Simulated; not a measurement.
Ti$_{2}$AlC (P6_3/mmc), ideal shear of a crystal plane

Method: DFT PBEsol, scalar-relativistic, plane waves, PAW. Cutoff 420 eV, Γ-centred 15×15×3 k-points, Gaussian smearing of 0.15 eV. No spin polarisation. Energies are free energies at this smearing, counted from the undisturbed cell; pressure is positive in compression.

The undisturbed cell (relaxed at this level; it needn't be the usual structure):

```
Ti Al C
1.0
    -3.03791    0.00000    0.00000
     1.51895   -2.63091    0.00000
     0.00000    0.00000   13.63650
Ti Al C
4 2 2
Direct
  0.66667 0.33333 0.91663
  0.33333 0.66667 0.41663
  0.33333 0.66667 0.75007
  0.66667 0.33333 0.25007
  0.66667 0.33333 0.58335
  0.33333 0.66667 0.08335
  0.00000 0.00000 0.83335
  0.00000 0.00000 0.33335
```

The cut lies on the cell's a–b face, a (0 0 1) plane (indices in the standard cell, whose axes needn't be the Cartesian ones shown) of area 7.99 Å², between layers 2.27 Å apart. Vector c is tilted by f times 1·a − 1·b (length 5.262 Å) with the atoms' Cartesian places fixed: one unrelaxed fault a cell. The traction is dγ/du, the slope of γ against the slip u in Å.

| f | γ (mJ/m²) | traction (GPa) |
| --- | --- | --- |
| 0.0000 | 0 | 0.0 |
| 0.0833 | 354 | 16.9 |
| 0.1667 | 1458 | 31.9 |
| 0.2500 | 2894 | 29.3 |
| 0.3333 | 3594 | 0.0 |
| 0.4167 | 3001 | -24.1 |
| 0.5000 | 1801 | -26.8 |
| 0.5833 | 892 | -13.3 |
| 0.6667 | 625 | 0.0 |
| 0.7500 | 714 | 1.3 |
| 0.8333 | 604 | -6.5 |
| 0.9167 | 231 | -8.7 |

Read off the first barrier and the stress needed to climb it, and compare with Frenkel's sinusoid.

The first sampled maximum lies at f = 0.333, a slip of 1.75 Å, with γ ≈ 3594 mJ/m², which stands in for the unstable fault energy γ_us, and the steepest sampled slope before it is 31.9 GPa. A sinusoid γ = γ_us sin²(πu/λ) with its maximum there has λ = 3.51 Å and a largest slope πγ_us/λ = 32.2 GPa (1 mJ/m² per Å = 0.01 GPa). The stand-in is too high: a rotation axis of order three or more passes through this point, so the curvature is the same in every direction of the plane and the point is a peak of the γ-surface, which slip goes round.

Is there a metastable fault on this line?

The samples dip to a local minimum of 625 mJ/m² at f = 0.667. If it survives relaxation and slip across the line, it is a planar fault that lets a dislocation split into partials, more widely the lower its energy (an antiphase boundary, where the slip puts unlike atoms in each other's places). Between this point and the perfect stacking at f = 1 the samples rise only to 714 mJ/m², so slip in the opposite sense meets a far lower barrier than the first maximum.

The cut is rigid; relaxing the faces lowers these energies and usually the stresses.

In a metal these slopes depend on the k mesh and the smearing.

Cost: 12 runs of about 13 core-minutes in all, on Arm Neoverse V2 (shared hosts).